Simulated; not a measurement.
Structures of SrCd$_{2}$Sb$_{2}$: which is lowest?

Plane-wave DFT with scalar-relativistic PAW potentials, cutoff 420 eV, Γ-centred meshes chosen by cell and gap, Gaussian smearing with energies taken to zero width. Every cell was relaxed (cell and atoms) in a run of its own, within the symmetry of its start. Functional: PBE.

Relaxed structures (starts from databases or built by putting these elements on another compound's sites):
A. I4/mmm, 5 atoms in the computed cell, a = 4.509 Å, c = 14.837 Å; sites (symmetry × multiplicity) Sr 4/mmm × 2, Cd -4m2 × 4, Sb 4mm × 4; start: built
B. P-3m1, 5 atoms in the computed cell, a = 4.790 Å, c = 7.899 Å; sites (symmetry × multiplicity) Sr -3m. × 1, Cd 3m. × 2, Sb 3m. × 2; start: database

Q: Rank them by energy. Could pressure change the order?

A:
| structure | group | E − E(lowest) (meV/atom) | V (Å³/atom) | gap on mesh (eV) |
| --- | --- | --- | --- | --- |
| B | P-3m1 | 0.0 | 31.39 | 0.00 |
| A | I4/mmm | 103 | 30.17 | 0.00 |

B is lowest, 103 meV/atom under A. A is denser by 1.22 Å³/atom, so pressure favours it: ΔE/ΔV, with ΔE in eV and 1 eV/Å³ = 160.2 GPa, gives about 13 GPa for equal enthalpy if both cells were rigid, a rough figure since the two compress differently. Other structures may lie lower than all of these, and vibrations aren't counted.

Spin-orbit coupling is left out, which matters for the bands of heavy elements.

Time and hardware: of two timed runs behind this (PBE cell relaxation; inputs of 5 atoms), the shorter needed 79 s of wall time and the longer 5.7 min, on one thread of Arm Neoverse V1 or Arm Neoverse V2. Launch command: `dft run input.yaml --threads 1 --pin off --max-ram 2560MiB --backend cpu --events-out ev --progress --plain --runs-dir out`. The hosts were shared with other jobs. The program was a development build.
